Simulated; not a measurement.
## CsSnBr3: Sn-119 Mössbauer parameters

Cell: a computed structure from the Materials Project (it need not be an observed phase).

Space group Pnma (No. 62); a = 8.2297, b = 11.7138, c = 8.1225 Å.

```
site  Wyckoff  site symmetry       x       y       z
  Cs       4c            .m.  0.4616  0.2500  0.5076
  Sn       4b             -1  0.0000  0.5000  0.5000
 Br9       4c            .m.  0.9939  0.7500  0.5471
Br11       8d              1  0.2087  0.0241  0.7921
```

One atom of each set is listed.

Computed with an electronic-structure code: DFT, r2SCAN, plane waves and PAW, scalar-relativistic, 500 eV cutoff, Γ-centred 4×3×4 k-points, Fermi–Dirac smearing 0.02 eV.

Isomer shifts (against SnO₂) follow from the electron density at the nucleus, δ = α(ρ − ρ₀), with α = 0.093 mm s⁻¹ a₀³ and ρ₀ = 183072.84 a₀⁻³ from a line fitted to 8 measured compounds at this level of theory (rms miss 0.14 mm/s). ΔE_Q = ½eQV_zz(1 + η²/3)^½ with Q = -0.132 b for the 23.9 keV state.

Task: Where do the absorption lines lie?

Result: Sn (4 atoms a cell): δ = 4.09, |ΔE_Q| = 0.04 mm/s, a doublet too narrow to resolve, seen as one line at 4.09 mm/s.

Without spin–orbit coupling (the program notes it for Sn) the gradients can shift by some per cent, and by up to a factor of two, as the program warns. With these PAW files V_zz is typically within 2 to 3 % of all-electron values, but misses above 10 % occur on Sn. Shifts outside the range of the fitted compounds (-0.5 to 3.2 mm/s for Sn) are extrapolations.

The run behind this (20 atoms in its input) took 5.2 min on one thread of Arm Neoverse V1. Command: `dft run input.yaml --threads 1 --pin off --max-ram 2560MiB --backend cpu --events-out ev --progress --plain --runs-dir out`. The host was shared with other jobs. The program was a development build.
